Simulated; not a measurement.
Space group R-3m:H (No. 166). a = 3.122 Å, b = 3.122 Å, c = 15.236 Å, α = 90.00°, β = 90.00°, γ = 120.00°
```csv
atom,site,symmetry,x,y,z
Ti,3b,-3m,0.6667,0.3333,0.8333
Ta,3a,-3m,0.0000,0.0000,0.0000
C,6c,3m,0.0000,0.0000,0.7512
```

Equation of state of this TaTiC$_{2}$ structure (not necessarily the ground state), with shape and atoms relaxed at each volume where symmetry leaves them free. It has no gap at any of these volumes. Method: DFT PBE, scalar-relativistic, plane waves, PAW.

Settings: cutoff 420 eV, Γ-centred mesh 15×15×15 on the computed 4-atom cell, Gaussian smearing of 0.10 eV; no spin polarisation.

```json
{"V (Å³/atom)": "9.430", "E − E(largest V) (meV/atom)": "89.21", "P (GPa)": "47.11"}
{"V (Å³/atom)": "9.751", "E − E(largest V) (meV/atom)": "9.76", "P (GPa)": "32.47"}
{"V (Å³/atom)": "10.073", "E − E(largest V) (meV/atom)": "-42.49", "P (GPa)": "19.94"}
{"V (Å³/atom)": "10.394", "E − E(largest V) (meV/atom)": "-71.44", "P (GPa)": "9.21"}
{"V (Å³/atom)": "10.716", "E − E(largest V) (meV/atom)": "-80.44", "P (GPa)": "0.01"}
{"V (Å³/atom)": "11.037", "E − E(largest V) (meV/atom)": "-72.33", "P (GPa)": "-7.88"}
{"V (Å³/atom)": "11.358", "E − E(largest V) (meV/atom)": "-49.56", "P (GPa)": "-14.63"}
{"V (Å³/atom)": "11.787", "E − E(largest V) (meV/atom)": "0.00", "P (GPa)": "-22.14"}
```

Fit a third-order Birch–Murnaghan equation to E(V).

V0 = 10.72 Å³/atom, B0 = 283 GPa, B0' = 4.1.

Spin-orbit coupling is left out, which matters for the bands of heavy elements.

Cost: 8 runs of about 14 core-minutes in all, on Intel Xeon Platinum 8175M (Skylake/Cascade Lake) (shared hosts).